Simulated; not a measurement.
Starting structure of a cell relaxation (symmetry kept):

```cif
data_structure
_symmetry_space_group_name_H-M 'P 1'
_symmetry_Int_Tables_number 1
_cell_length_a 4.4558
_cell_length_b 2.7734
_cell_length_c 4.8430
_cell_angle_alpha 90.000
_cell_angle_beta 90.000
_cell_angle_gamma 90.000
_cell_volume 59.85
loop_
_atom_site_label
_atom_site_type_symbol
_atom_site_fract_x
_atom_site_fract_y
_atom_site_fract_z
_atom_site_occupancy
Mo1 Mo 0.25000 0.00000 0.17052 1
Mo2 Mo 0.75000 0.00000 0.82948 1
Ir1 Ir 0.25000 0.50000 0.67546 1
Ir2 Ir 0.75000 0.50000 0.32454 1
```

These are results of DFT PBE+D3(BJ), scalar-relativistic, plane waves, PAW, not measurements.

Cutoff 420 eV; k points 10×16×10 on the computed 4-atom cell (Γ-centred); Gaussian smearing, width 0.10 eV; no spin polarisation.

**Question.** What does it relax to?

**Answer.** The volume decreases by 0.38 Å³/atom to 14.58 Å³/atom, and the energy falls by 9.8 meV/atom. Final structure:
```cif
data_structure
_symmetry_space_group_name_H-M 'P 1'
_symmetry_Int_Tables_number 1
_cell_length_a 4.4203
_cell_length_b 2.7496
_cell_length_c 4.7989
_cell_angle_alpha 90.000
_cell_angle_beta 90.000
_cell_angle_gamma 90.000
_cell_volume 58.33
loop_
_atom_site_label
_atom_site_type_symbol
_atom_site_fract_x
_atom_site_fract_y
_atom_site_fract_z
_atom_site_occupancy
Mo1 Mo 0.25000 0.00000 0.17044 1
Mo2 Mo 0.75000 0.00000 0.82956 1
Ir1 Ir 0.25000 0.50000 0.67496 1
Ir2 Ir 0.75000 0.50000 0.32504 1
```

Spin–orbit coupling is left out, which can shift energies with elements as heavy as these.

Run time: the PBE+D3(BJ) cell relaxation behind this (4 atoms in its input) took 2.7 min of wall time on one thread (processor not recorded). The program was a development build.
